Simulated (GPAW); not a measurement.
AlAs: equation of state with PBE

AlAs:

```
As Al
1.0
     0.00000    2.83040    2.83040
     2.83040    0.00000    2.83040
     2.83040    2.83040    0.00000
As Al
1 1
Cartesian
  1.4152 1.4152 1.4152
  0.0000 0.0000 0.0000
```

| Item | Value |
| --- | --- |
| Program | GPAW 26.7.0 |
| Task | equation of state |
| Functional | PBE |
| Potentials or basis | SG15 ONCV 1.2 |
| Cutoff | 1100 eV |
| Basis | pw |
| k mesh | 8 × 8 × 8 |
| Occupations | fermi-dirac, width 0.05 eV |
| Spin | no spin polarisation |

| Item | Value |
| --- | --- |
| Equilibrium volume | 23.38 Å³/atom |
| Bulk modulus | 67 GPa |
| Pressure derivative of the bulk modulus | 3.4 (rough: it moves with the points fitted) |

Energy against volume, from the lowest point:
| volume (Å³/atom) | energy (meV/atom) |
| --- | --- |
| 21.314 | 43.18 |
| 21.768 | 25.44 |
| 22.221 | 12.51 |
| 22.675 | 4.24 |
| 23.128 | 0.21 |
| 23.582 | 0.00 |
| 24.035 | 3.25 |

It took 2.1 min on 1 thread of AMD EPYC 7B13 (Zen 3), on a shared host, peak memory 0.43 GiB.

PBE usually gives volumes a little too large and moduli too small. Zero-point motion and thermal expansion aren't in these numbers.
